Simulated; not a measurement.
The system is AlAs.

```
As Al
1.0
     0.00000    2.64846    2.64846
     2.64846    0.00000    2.64846
     2.64846    2.64846    0.00000
As Al
1 1
Direct
  0.00000 0.00000 0.00000
  0.50000 0.50000 0.50000
```

Measurements of this composition are mostly on another form, of space group No. 216.

* Program: an electronic-structure code
* Task: relaxation of cell and atoms
* Functional: revPBE
* Dispersion: D3(BJ)
* Potentials or basis: built-in PAW
* Cutoff: 420 eV (not typed: the program's choice for these potentials)
* k mesh: 9 × 9 × 9
* Occupations: fermi-dirac, width 0.05 eV
* Spin: no spin polarisation

At the start: volume 18.58 Å³/atom.

How do energy, volume and symmetry change on relaxing?

It ends after 5 steps and the volume is 17.47 Å³/atom (-6.0 %); space group Fm-3m (No. 225, to 0.05 Å).

The path:
```tsv
step	energy change (eV)	largest force (eV/Å)	volume (Å³)
1	0.0000	0.0000	37.15
2	-0.0378	0.0000	34.60
3	-0.0386	0.0000	34.97
4	-0.0386	0.0000	34.93
5	-0.0382	0.0000	34.93
```

Final structure:
```xyz
2
Lattice="0.0000 2.5945 2.5945 2.5945 0.0000 2.5945 2.5945 2.5945 0.0000" Properties=species:S:1:pos:R:3 pbc="T T T"
As    0.0000    0.0000    0.0000
Al    2.5945    2.5945    2.5945
```

Caveat: the plane-wave basis is chosen anew once the cell has moved, so the energies of steps on either side of that aren't comparable; pairwise dispersion overbinds metals, which lowers pressure and volume; the PAW data sets come from PBE, with cores solved anew for the run's functional, which leaves a small shift of forces and pressure.

The revPBE+D3(BJ) cell relaxation behind this (2 atoms in its input) took 3.6 s of wall time on 2 threads of Arm Neoverse V1, with a peak memory of 0.31 GiB. Launch command: `dft run input.yaml --threads 2 --pin off --max-ram 5632MiB --backend cpu --events-out ev --progress --plain --runs-dir out`. The host was shared, and the program was a development build.
